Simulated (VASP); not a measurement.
SrFeO3: single point with PBEsol+D4

The system is SrFeO3.

```
Sr Fe O
1.0
     3.86838   -0.02340   -0.00897
    -0.02340    3.84453    0.00058
    -0.00897    0.00058    3.79621
Sr Fe O
1 1 3
Direct
  0.00127 0.00039 0.00420
  0.49713 0.50141 0.50307
  0.99685 0.49359 0.49445
  0.49536 0.99688 0.50329
  0.50473 0.50942 0.00877
```

The cell is a database's computed one.

```json
{
 "Program": "VASP 6.6.1",
 "Task": "single point",
 "Functional": "PBEsol",
 "Dispersion": "D4",
 "Potentials or basis": "VASP PAW PBE potentials, release 64 (Sr_sv, Fe, O)",
 "Cutoff": "520 eV",
 "k mesh": "3 × 3 × 3",
 "Occupations": "methfessel-paxton, width 0.1 eV",
 "Spin": "collinear spin, typed start",
 "Starting moments": "[0.0, 3.5, 0.0, 0.0, 0.0] μB"
}
```

- Pressure: -7.3 GPa
- Largest force: 0.464 eV/Å
- Band gap on the k mesh: none (metal or under the smearing width)
- Net moment: 3.48 μB per cell
- Site moments: Sr +0.01; Fe +2.83; O +0.14, +0.15, +0.16 μB
- Valence electrons inside the program's atomic spheres: Sr 7.98; Fe 7.16; O 4.96, 4.97
- Dispersion energy per atom: -0.113 eV

Forces on the atoms (eV/Å):
```
Sr  -0.051 -0.005 -0.022
Fe   0.085  0.019  0.056
O    0.108  0.028  0.247
O    0.003  0.159  0.111
O   -0.145 -0.202 -0.392
```

Stress tensor (GPa, compression positive):
```
-8.71  1.21  0.51
 1.21 -7.70  0.02
 0.51  0.02 -5.54
```

Levels at points of the mesh, in eV from the Fermi level:
Spin up:
```csv
k point,band 18,band 19,band 20,band 21,band 22,band 23
"(0.00, 0.00, 0.00)",-1.29,-0.60,-0.57,-0.53,5.51,5.68
```
Spin down:
```tsv
k point	band 12	band 13	band 14	band 15	band 16	band 17	band 18	band 19	band 20	band 21
(0.00, 0.00, 0.00)	-0.94	-0.93	-0.40	-0.35	-0.32	-0.09	-0.05	-0.01	1.03	1.10
```

It took 34 s on 1 thread of Intel(R) Xeon(R) 6975P-C (Granite Rapids) (shared host), peak memory 0.2 GiB.

Caveat: the k mesh is coarse (spacing up to 0.55 Å⁻¹), so the values aren't converged; the PAW data sets were made with another functional, which shifts forces and pressure a little; a cell with one magnetic atom can't hold antiferromagnetic order, which such compounds often take; semilocal functionals often make such compounds metallic where correlation or magnetic order opens a gap, which also shifts bond lengths; pairwise dispersion overbinds metals, which lowers pressure and volume. With open d or f shells a metallic result of PBEsol can be an artefact of self-interaction; +U or a hybrid may open a gap.
